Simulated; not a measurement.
The system is KNiF3.

```xyz
5
Lattice="4.0000 0.0000 0.0000 0.0000 4.0000 0.0000 0.0000 0.0000 4.0000" Properties=species:S:1:pos:R:3 pbc="T T T"
Ni    2.0000    2.0000    2.0000
K     0.0000    0.0000    0.0000
F     2.0000    0.0000    2.0000
F     0.0000    2.0000    2.0000
F     2.0000    2.0000    0.0000
```

Base run:

| Item | Value |
| --- | --- |
| Program | unnamed code |
| Functional | PBEsol |
| Potentials or basis | built-in PAW |
| Cutoff | 420 eV (not typed: the program's choice for these potentials) |
| k mesh | 7 × 7 × 7 |
| Occupations | fermi-dirac, width 0.05 eV |
| Spin | no spin polarisation |

Its results: band gap on the k mesh none (metal or under the smearing width); pressure -3.1 GPa.

Q: The run is repeated on the same cell with these changes: spin from no spin polarisation to collinear spin, random start. What comes out?

A: Band gap on the k mesh 0.55 eV, indirect (least direct gap 0.84 eV); pressure 0.1 GPa; net moment -2.00 μB per cell; site moments Ni -1.67; K +0.00; F -0.09 μB.

Caveats: the PAW data sets come from PBE, with cores solved anew for the run's functional, which leaves a small shift of forces and pressure; semilocal functionals often make such compounds metallic where correlation or magnetic order opens a gap, which also shifts bond lengths (some runs); odd divisions of the mesh miss points on the zone boundary, where band edges often lie, so the gap on the mesh can be too wide (some runs); a cell with one magnetic atom can't hold antiferromagnetic order, which such compounds often take (some runs).

A k mesh can miss the band edges.

Of two timed runs behind this (PBEsol single point; inputs of 5 atoms), the shorter needed 2 s of wall time and the longer 21 s, on 2 threads of Arm Neoverse V1. Launch command: `dft run input.yaml --threads 2 --pin off --max-ram 5632MiB --backend cpu --events-out ev --progress --plain --runs-dir out`. The hosts were shared, and the program was a development build.
